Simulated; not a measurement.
## Stress against strain in YN

```
CELL_PARAMETERS angstrom
0.00000 2.43850 2.43850
2.43850 0.00000 2.43850
2.43850 2.43850 0.00000
ATOMIC_POSITIONS crystal
Y 0.00000 0.00000 0.00000
N 0.50000 0.50000 0.50000
```

Atom numbers follow the list: Y1, N2.

The cell is COD entry 9008768, as deposited and not checked against the literature; nothing was relaxed.

Method: DFT, PBE, all-electron LAPW, scalar-relativistic.

Numerical set-up: a Γ-centred 9×9×9 k mesh, Fermi–Dirac smearing of 0.03 eV, basis error target 0.5 meV/atom, no spin polarisation.

The strain is applied along the Cartesian axes of the cell as listed (the other components stay zero). Fractional coordinates are held (clamped ions).

σ is the change of stress from the unstrained cell, whose pressure is 2.99 GPa (positive in compression); in σ tension is positive, so slopes are stress–strain coefficients at that pressure.

Only quantities that a quadratic follows smoothly over the whole series are listed; rougher ones are left out.

```tsv
εxx = εyy	σzz (GPa)	σxx (GPa)
-0.0300	-5.51	-15.60
-0.0200	-3.60	-9.75
-0.0100	-1.77	-4.57
0.0000	0.00	0.00
0.0100	1.70	4.02
0.0300	4.90	10.60
```

Fit the series and read off the stiffness at zero strain.

Least-squares fits y = p0 + p1 x + p2 x² to the rows give σzz (GPa): p1 = 173, p2 = -340; σxx (GPa): p1 = 435, p2 = -2800. So 2 C12 = 173 GPa and C11 + C12 = 435 GPa.

One run, at εxx = εyy = 0.0200, is withheld. Predict its row.

The fits give 3.33, 7.61; the run gave 3.33, 7.53.

Timing: 7 timed runs behind this (inputs of 2 atoms) took 11 to 17 s of wall time each (median 13 s), on one thread of Arm Neoverse V1 or Intel Xeon Platinum 8488C (Sapphire Rapids), where recorded. Launch command of the longest: `dft run input.yaml --threads 1 --pin off --max-ram 3072MiB --backend cpu --events-out ev --progress --plain --runs-dir out`. Some hosts were shared with other jobs. The program was a development build.
